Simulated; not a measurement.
## What a change of settings does to a run on Na₂Te

The cell is the one relaxed in the Materials Project (mp-2784), not relaxed further here; entries there can be hypothetical.

First run: DFT, LDA, all-electron PAW with datasets made for the crystal, scalar-relativistic.

Command: `dft run input.yaml --threads 1 --pin off --max-ram 4096MiB --backend cpu --events-out ev --progress --plain --runs-dir out` The run took about 24 s on 1 thread of a shared machine.

```yaml
crystal:
  lattice:
    - [0.0, 3.6329792334, 3.6329792334]
    - [3.6329792334, 0.0, 3.6329792334]
    - [3.6329792334, 3.6329792334, 0.0]
  atoms:
    - { symbol: Na, position: [0.25, 0.25, 0.25] }
    - { symbol: Na, position: [0.75, 0.75, 0.75] }
    - { symbol: Te, position: [0.0, 0.0, 0.0] }
kpoints:
  mp_grid: { grid: [7, 7, 7] }
  band_path:
    path:
      - [0.0, 0.0, 0.0]
      - [0.5, 0.0, 0.5]
      - [0.625, 0.25, 0.625]
      - [0.375, 0.375, 0.75]
      - [0.0, 0.0, 0.0]
      - [0.5, 0.5, 0.5]
      - [0.5, 0.25, 0.75]
      - [0.5, 0.0, 0.5]
    npoints: 8
scf:
  occupations: { method: fermi_dirac, width: 0.01 }
hamiltonian:
  xc: lda
  pseudopotentials: { kind: all_electron, datasets: crystal }
output:
  forces: true
  stress: true
  eigenvalues: true
  efg: { contact_densities: true }
```

Result: converged; pressure -1.28 GPa; gap on the k mesh 1.89 eV (the mesh can miss the band edges); 7 SCF iterations.

No spin–orbit coupling, which matters for the heavy atoms here.

The input is then changed:

```diff
@@ -9,5 +9,5 @@
     - { symbol: Te, position: [0.0, 0.0, 0.0] }
 kpoints:
-  mp_grid: { grid: [7, 7, 7] }
+  mp_grid: { grid: [7, 7, 7], shift: [0.5, 0.5, 0.5] }
   band_path:
     path:
@@ -24,5 +24,5 @@
   occupations: { method: fermi_dirac, width: 0.01 }
 hamiltonian:
-  xc: lda
+  xc: revpbe
   pseudopotentials: { kind: all_electron, datasets: crystal }
 output:
```

Question: Predict the outcome of the changed run.

Answer: It converged; pressure 1.46 GPa; gap on the k mesh 2.46 eV (the mesh can miss the band edges); 9 SCF iterations.
